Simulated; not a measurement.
Write the native input for the program that does the following.

* Task: single point
* Functional: PBE
* Potentials or basis: built-in PAW
* Cutoff: 420 eV (not typed: the program's choice for these potentials)
* k mesh: 7 × 7 × 7
* Occupations: gaussian, width 0.015 eV
* Spin: no spin polarisation

The system is YSi.

```xyz
4
Lattice="2.1433 -5.2838 0.0000 2.1433 5.2838 0.0000 0.0000 0.0000 3.8337" Properties=species:S:1:pos:R:3 pbc="T T T"
Y     2.1433   -3.7977    0.9584
Y     2.1433    3.7977    2.8752
Si    2.1433   -0.7981    0.9584
Si    2.1433    0.7981    2.8752
```

The cell is a database's computed one.

These files were run (other wordings do the same):

input.yaml

```yaml
crystal:
  lattice:
    - [2.1432990152, -5.2837738283, 0.0]
    - [2.1432990152, 5.2837738283, 0.0]
    - [0.0, 0.0, 3.83365494]
  atoms:
    - { symbol: "Y", position: [0.85937218, 0.14062782, 0.25] }
    - { symbol: "Y", position: [0.14062782, 0.85937218, 0.75] }
    - { symbol: Si, position: [0.57552388, 0.42447612, 0.25] }
    - { symbol: Si, position: [0.42447612, 0.57552388, 0.75] }
hamiltonian:
  xc: pbe
  pseudopotentials: { kind: paw }
kpoints:
  mp_grid: { grid: [7, 7, 7] }
scf:
  occupations: { method: gaussian, width: 0.015 }
output:
  forces: true
  stress: true
  eigenvalues: true
  write_density: true
  write_potential: true
  elf: true
  volumetric_format: npy
```

Potentials or basis: built-in PAW.

Run with:

```bash
$ dft run input.yaml --threads 2 --pin off --max-ram 5632MiB --backend cpu --events-out ev --progress --plain --runs-dir out
```

It gave:

```yaml
Pressure: 0.0 GPa
Largest_force: 0.064 eV/Å
Band_gap_on_the_k_mesh: none (metal or under the smearing width)
```

Wall time 3.8 s on 2 threads of Intel(R) Xeon(R) Platinum 8259CL CPU @ 2.50GHz (Skylake/Cascade Lake), on a shared host, peak memory 0.46 GiB.
